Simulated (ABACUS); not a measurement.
Runs of ABACUS 3.10.1 on SiRu. Symmetry: Pm-3m, No. 221, cubic system. The conventional cell has a = 2.916 Å, b = 2.916 Å, c = 2.916 Å, α = 90.00°, β = 90.00°, γ = 90.00°. Around Ru (site symmetry m-3m) lie 8 Si at 2.53 Å. Around Si (site symmetry m-3m) lie 8 Ru at 2.53 Å. The cell comes from a database or a generator and needn't be the stable form of this composition.

```csv
task,level,potentials or basis,cell,k mesh,cutoff (eV),threshold of the eigensolver,path,points for each segment of the path,symmetry key,gap on the mesh (eV),pressure (GPa)
single point,PBEsol,"PseudoDojo NC SR 0.4.1 PBEsol standard, plane waves",as given,9 × 9 × 9,1143,-,-,-,1,none,(a)
single point,LDA,"PseudoDojo NC SR 0.4.1 LDA stringent, plane waves",as given,7 × 7 × 7,1211,-,-,-,1,none,-4.9
single point,PBEsol,"PseudoDojo NC SR 0.5 PBE stringent, plane waves",as given,7 × 7 × 7,1143,-,-,-,1,none,0.5
single point,PBEsol,"PseudoDojo NC SR 0.4.1 PBEsol standard, plane waves","atoms moved at random, drawn with an rms of 0.05 Å",9 × 9 × 9,1143,-,-,-,1,none,-0.5
```

Alike in all rows: no spin polarisation; smearing fermi-dirac 0.05 eV.

Q: Estimate the missing entries.

A: (a) -1.3.

Caveats: the potentials were made for another functional, which shifts forces and pressure (some runs).

A k mesh can miss the band edges, and the runs leave out spin-orbit coupling on Ru.

A gap of «none» marks a metal or a gap under the smearing width.

Wall times with 2 atoms in the input: PBEsol band structure, 3.3 s on 4 MPI ranks of Intel Xeon 6975P-C (Granite Rapids); LDA band structure, 7.5 s on 4 MPI ranks of AMD EPYC 7R43 (Zen 3); PBEsol single point (2 runs), 5.4 to 47 s each on 4 MPI ranks of AMD EPYC 7R43 (Zen 3). Launch command of the longest: `OMP_NUM_THREADS=1 mpirun -np 4 abacus > log`. This isn't a like-for-like benchmark. The hosts were shared, so the times are rough.
